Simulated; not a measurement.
ZnF2 with Se replacing F: field gradients at two levels of theory

Cell: a supercell of ZnF2 (space group Pbcn) built from a Materials Project structure (computed, not necessarily an observed phase), with the ions relaxed around the defect (PBE).

```xyz
24
Lattice="0.0000 5.6562 5.1429 4.6813 0.0000 5.1429 4.6813 5.6562 0.0000" Properties=species:S:1:pos:R:3 pbc="T T T"
Zn    2.3853    3.7981    3.8766
Zn    6.9444    9.5145    9.0444
Zn    4.6256    4.6644    6.4701
Zn    4.7432    4.8804    1.3972
Zn    2.2793    1.8574    1.3513
Zn    6.9676    7.5332    6.3733
Zn    4.5106    6.7330    4.0492
Zn    4.6436    6.5899    8.9919
Se    3.8495    8.7871    5.3678
F     3.4311    3.3964    5.5440
F     1.1688    5.1476    4.6485
F     5.6457    5.0841    4.7567
F     3.5621    5.1450    3.0315
F     3.5014    5.1778    8.0713
F     1.1991    3.4835    2.2537
F     6.0491    9.1735    7.3632
F     3.5443    2.3265    3.0200
F     8.1720    7.7791    7.8603
F     5.7704    6.3095    2.2715
F     5.7017    6.3008    7.2381
F     3.3587    5.9627    5.5857
F     8.2695    6.2461    5.5495
F     6.2740    7.6268    4.5280
F     5.7553    2.2324    4.7854
```

Atoms are numbered from 1 in the order listed; like atoms form one site, named after its first atom.

First run. Method: Kohn–Sham DFT, PBE, plane waves and PAW, scalar-relativistic, 420 eV cutoff, Γ-centred 3×3×3 k-points, Fermi–Dirac smearing 0.01 eV, cell charge -1.

| site | atom | V_zz (10²¹ V/m²) | η |
| --- | --- | --- | --- |
| Zn2 | 2 | -7.17 | 0.39 |
| Zn4 | 4 | -6.13 | 0.53 |
| Zn6 | 6 | 3.42 | 0.99 |
| Zn7 | 7 | 1.96 | 0.26 |
| Se | 9 | -6.64 | 0.98 |
| F10 | 10 | -8.25 | 0.70 |
| F11 | 11 | -8.93 | 0.87 |
| F12 | 12 | -8.47 | 0.59 |
| F13 | 13 | -7.90 | 0.66 |
| F16 | 16 | -8.53 | 0.21 |
| F18 | 18 | 9.06 | 0.32 |
| F20 | 20 | -8.17 | 0.73 |
| F22 | 22 | -7.73 | 0.44 |
| F24 | 24 | -7.20 | 0.58 |

Second run. The same atoms and settings, except that the functional is r2SCAN and the cutoff is 500 eV.

(1) Given the first result, estimate the second.

## Answers

(1) 

| site | atom | V_zz | η | change of V_zz |
| --- | --- | --- | --- | --- |
| Zn2 | 2 | -7.59 | 0.36 | -0.42 |
| Zn4 | 4 | -6.53 | 0.49 | -0.40 |
| Zn6 | 6 | -3.46 | 0.99 | – |
| Zn7 | 7 | 1.97 | 0.24 | +0.01 |
| Se | 9 | -6.41 | 0.85 | +0.23 |
| F10 | 10 | -7.79 | 0.71 | +0.46 |
| F11 | 11 | -8.75 | 0.84 | +0.18 |
| F12 | 12 | -8.01 | 0.59 | +0.46 |
| F13 | 13 | -7.40 | 0.67 | +0.50 |
| F16 | 16 | -8.03 | 0.20 | +0.50 |
| F18 | 18 | 8.48 | 0.29 | -0.58 |
| F20 | 20 | -7.69 | 0.72 | +0.48 |
| F22 | 22 | -7.30 | 0.44 | +0.43 |
| F24 | 24 | -6.80 | 0.54 | +0.40 |

The largest change of V_zz along a kept axis is on F18, from 9.06 to 8.48. In per cent, |V_zz| changes by 0 to +7 on Zn, -4 on Se, -6 to -2 on F (all sites that start above 0.5, bar those whose gradient vanishes or changes sign or whose main axis turns by over 40°). On Zn6 the largest principal value lies along another axis in the second run, so the two V_zz can't be compared directly. The table leaves out 10 of the 24 sites, with |V_zz| up to 9.05; their tensors move by 0.44 at most along any direction. The statements above cover all sites.

The defect repeats with the cell of 24 atoms, so it feels its images: sites between two images don't show the values beside a lone defect, and zeros or small values of η there can come from the images' arrangement. F and Zn carry a gradient in the pure host already, so the values there aren't the defect's effect alone. A uniform background compensates the cell's charge.
For the first run: The cell keeps the host's lattice, where the PBE pressure is 13 GPa (in a charged cell this depends on the convention for the mean potential).
For the second run: With these PAW files V_zz is typically within 2 to 3 % of all-electron values, but misses above 10 % occur on Zn. The cell keeps the host's lattice, where the r2SCAN pressure is 6 GPa (in a charged cell this depends on the convention for the mean potential).

Of two timed runs behind this (inputs of 24 atoms), the shorter needed 3.6 min of wall time and the longer 8.9 min, on one thread of Arm Neoverse V2. Launch command: `dft run input.yaml --threads 1 --pin off --max-ram 3072MiB --backend cpu --events-out ev --progress --plain --runs-dir out`. The machines were shared, and the program was a development build.
